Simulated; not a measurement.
Cell and atoms are relaxed with the symmetry kept. Start:

```xyz
4
Lattice="3.8930 0.0000 0.0000 0.0000 3.8930 0.0000 0.0000 0.0000 3.8930" Properties=species:S:1:pos:R:3 pbc="T T T"
Nb    0.0000    0.0000    0.0000
Ir    0.0000    1.9465    1.9465
Ir    1.9465    0.0000    1.9465
Ir    1.9465    1.9465    0.0000
```

The calculation used DFT PBE, scalar-relativistic, plane waves, PAW.

Cutoff 420 eV; k points 12×12×12 on the computed 4-atom cell (Γ-centred); Gaussian smearing, width 0.10 eV; no spin polarisation.

Question: What does it relax to?

Answer: The volume goes up by 0.33 Å³/atom to 15.08 Å³/atom, and the energy falls by 7.2 meV/atom. Final structure:
```cif
data_structure
_symmetry_space_group_name_H-M 'Pm-3m'
_symmetry_Int_Tables_number 221
_cell_length_a 3.9214
_cell_length_b 3.9214
_cell_length_c 3.9214
_cell_angle_alpha 90.000
_cell_angle_beta 90.000
_cell_angle_gamma 90.000
_cell_volume 60.30
loop_
_atom_site_label
_atom_site_type_symbol
_atom_site_symmetry_multiplicity
_atom_site_Wyckoff_symbol
_atom_site_fract_x
_atom_site_fract_y
_atom_site_fract_z
_atom_site_occupancy
Nb1 Nb 1 a 0.00000 0.00000 0.00000 1
Ir1 Ir 3 c 0.00000 0.50000 0.50000 1
```

Spin–orbit coupling is left out, which can shift energies with elements as heavy as these.

Cost: 1 run of about 0.35 core-minutes, on AMD EPYC 9R45 (Zen 5) (shared hosts).